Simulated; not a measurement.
**From the elastic tensor of ZrS at 8 GPa (stress–strain coefficients) to moduli and sound speeds**

The calculation used an electronic-structure code, DFT PBE, scalar-relativistic, plane waves, PAW. Settings: 420 eV plane-wave cutoff, Γ-centred 14×14×14 mesh, Fermi-Dirac smearing of 0.15 eV. No spin polarisation.

Symmetry: Fm-3m, No. 225, cubic system. Conventional cell: a = 5.139 Å, b = 5.139 Å, c = 5.139 Å, α = 90.00°, β = 90.00°, γ = 90.00°. Around Zr (site symmetry m-3m) lie 6 S at 2.57 Å. S (site symmetry m-3m) has 6 Zr at 2.57 Å as nearest neighbours.

In a metal, frequencies and elastic constants depend on the k mesh and the smearing, soft modes and shear constants most. Other phases may be more stable at this pressure. A semilocal functional can close a gap that the real compound has.

Relaxed-ion constants (GPa, on the Cartesian axes of the calculation):
C11 = 393.0, C12 = 53.8, C13 = 53.8, C22 = 393.0, C23 = 53.8, C33 = 393.0, C44 = 24.7, C55 = 24.7, C66 = 24.7 GPa; the others vanish.

Density 6.033 g/cm³; 2 atoms in 33.93 Å³.

The values that follow are for a polycrystal of randomly turned grains, by Hill's mean where one number stands. In a crystal this anisotropic the Voigt and Reuss bounds lie far apart, so Hill's mean and the sound speeds and Debye temperature from it are rough.

```
Bulk modulus, Voigt / Reuss / Hill          : 166.9 / 166.9 / 166.9 GPa
Shear modulus, Voigt / Reuss / Hill         : 82.7 / 37.6 / 60.1 GPa
Young's modulus                             : 161 GPa
Poisson ratio                               : 0.339
Pugh ratio B/G                              : 2.78
Universal anisotropy index                  : 6.00
Longitudinal and transverse sound speeds    : 6399 and 3157 m/s
Debye temperature from the mean sound speed : 411 K
```

Cost: 1 run of about 2.4 core-minutes, on Intel Xeon Processor @ 2.50GHz (Skylake/Cascade Lake) (shared hosts).

The cubic crystal resists stretching along its axes strongly but yields easily to shear on the cube planes: C11 is 393.0 GPa, C44 only 24.7 GPa. This contrast probably reflects the straight Zr–S–Zr chains of the rocksalt structure. Axial strain directly changes the length of bonds with S 3p–Zr 4d σ character, whereas the C44 shear mainly bends right angles and leaves those lengths unchanged to first order. Young's modulus is therefore largest along the cube axes and smallest along the body diagonals. C12 exceeds C44 by more than twice the pressure, the difference expected for purely central forces, so many-body contributions matter, as is plausible for a metal with partly filled Zr d states.

The positive cubic stability combinations support elastic stability under small homogeneous strains at this pressure, but do not exclude phonon instabilities at finite wavevector. The Pugh ratio falls on the conventionally ductile side with either shear bound, yet it largely reflects one easy shear and says nothing direct about dislocation motion or fracture.
